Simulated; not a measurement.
**MgSiP2 (I-42d), work and stress of cleavage**

These are results of DFT PBE, scalar-relativistic, plane waves, PAW, not measurements. Cutoff 420 eV, Γ-centred 5×6×3 k-points, Gaussian smearing of 0.05 eV. No spin polarisation. Energies are free energies at this smearing, counted from the undisturbed cell; pressure is positive in compression.

Zero of the scan (relaxed at this level; it needn't be the usual structure):

```
Mg Si P
1.0
    -2.87488    2.87488   -5.13069
    -5.74975    0.00000    0.00000
     2.87488    8.62463    5.13069
Mg Si P
4 4 8
Direct
  0.25000 0.50000 0.16680
  0.75000 0.50000 0.66680
  0.62500 0.75000 0.04180
  0.12500 0.75000 0.54180
  0.00000 0.00000 0.91680
  0.50000 0.00000 0.41680
  0.87500 0.25000 0.29180
  0.37500 0.25000 0.79180
  0.93750 0.91722 0.10430
  0.43750 0.91722 0.60430
  0.58361 0.62500 0.25041
  0.08361 0.62500 0.75041
  0.18750 0.33278 0.35430
  0.68750 0.33278 0.85430
  0.29139 0.12500 0.95819
  0.79139 0.12500 0.45819
```

The cut lies on the cell's a–b face, a (0 1 1) plane (indices in the standard cell, whose axes needn't be the Cartesian ones shown) of area 33.82 Å², between layers 0.84 Å apart. Vector c is lengthened by d along the normal with the atoms' Cartesian places fixed: one unrelaxed cut a cell. The traction is positive where the two halves pull on each other.

```csv
d (Å),energy (J/m²),traction (GPa)
-0.30,0.37,-27.9
-0.15,0.08,-11.4
0.00,0.00,0.0
0.25,0.16,11.0
0.50,0.50,15.5
0.75,0.90,16.3
1.00,1.30,15.1
1.50,1.95,10.6
2.00,2.36,6.1
3.00,2.72,1.9
4.50,2.86,0.4
6.00,2.90,0.2
```

What are the work of separation and the cleavage stress, and do they fit the universal binding curve?

The energy levels off near W ≈ 2.90 J/m² (the traction is down to 0.2 GPa), the energy of the two unrelaxed faces, 1.45 J/m² each on average. The largest sampled traction is 16.3 GPa at d = 0.75 Å, and a parabola through it and its two neighbours peaks at σ_max ≈ 16.3 GPa, d ≈ 0.72 Å. The curve E = W[1 − (1 + d/ℓ)exp(−d/ℓ)] peaks in traction at d = ℓ with σ_max = W/(eℓ); with 1 J/m² per Å = 10 GPa this W and σ_max give ℓ = 0.65 Å. A parabola through that curve at the same three d peaks at 0.68 Å, against 0.72 Å here, a fair fit. The cut parts unlike faces (P and Mg); in an ionic crystal that makes them polar, and the energy then depends on the thickness of the slab. The opened faces are metallic here, and spin polarisation, left out, could lower W. Real crystals break at far lower stress, because cracks concentrate it, and on the plane of lowest W, which needn't be this one.

The cut is rigid; relaxing the faces lowers these energies and usually the stresses.

The gap closes along the scan, which can put kinks into the curve.

Cost: 12 runs of about 15 core-minutes in all, on Intel Xeon Platinum 8488C (Sapphire Rapids) (shared hosts).